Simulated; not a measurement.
Two states of CrF$_{2}$

```yaml
crystal:
  lattice:
    - [4.34936, 0.00000, 3.49383]
    - [0.00000, 4.73339, 0.00000]
    - [5.14551, 0.00000, -3.49383]
  atoms:
    - { symbol: Cr, position: [0.00000, 0.00000, 0.00000] }
    - { symbol: Cr, position: [0.50000, 0.00000, 0.50000] }
    - { symbol: Cr, position: [0.00000, 0.50000, 0.50000] }
    - { symbol: Cr, position: [0.50000, 0.50000, 0.00000] }
    - { symbol: F, position: [0.17050, 0.29700, 0.12650] }
    - { symbol: F, position: [0.67050, 0.29700, 0.62650] }
    - { symbol: F, position: [0.32950, 0.79700, 0.87350] }
    - { symbol: F, position: [0.82950, 0.79700, 0.37350] }
    - { symbol: F, position: [0.32950, 0.70300, 0.37350] }
    - { symbol: F, position: [0.82950, 0.70300, 0.87350] }
    - { symbol: F, position: [0.17050, 0.20300, 0.62650] }
    - { symbol: F, position: [0.67050, 0.20300, 0.12650] }
```

Level: r2SCAN, with U = 7.63 eV and J = 0.71 eV on Cr d (all-electron-ortho-atomic projectors); 500 eV; 4×4×3 Γ-centred mesh; cold occupations (width 0.0109 eV); the program, fixed geometry.

State A: Cr1 up, Cr2 up, Cr3 up, Cr4 up (collinear spin). State B: Cr1 down, Cr2 down, Cr3 up, Cr4 up (collinear spin).

Task: Compare the two self-consistent states.

Result: State A is lower by 2.6 meV an atom at zero smearing.

| state | free energy (meV/atom) | largest moment in a small sphere (μB) | net moment (μB/cell) | gap on mesh (eV) | pressure (GPa) | largest force (eV/Å) |
| --- | --- | --- | --- | --- | --- | --- |
| A | 0.0 | 3.14 | 16.00 | 4.09 | 3.4 | 0.28 |
| B | 2.6 | 3.14 | 0.00 | 4.76 | 3.4 | 0.28 |

Origin: a database entry at a rescaled volume. Caveats: an odd or shifted mesh can miss the band edges, so this level's true gap may be smaller.

Timing: of two timed runs behind this (inputs of 12 atoms), the shorter took 67 s of wall time and the longer 72 s, on 2 threads (processor not recorded). The program was a development build.
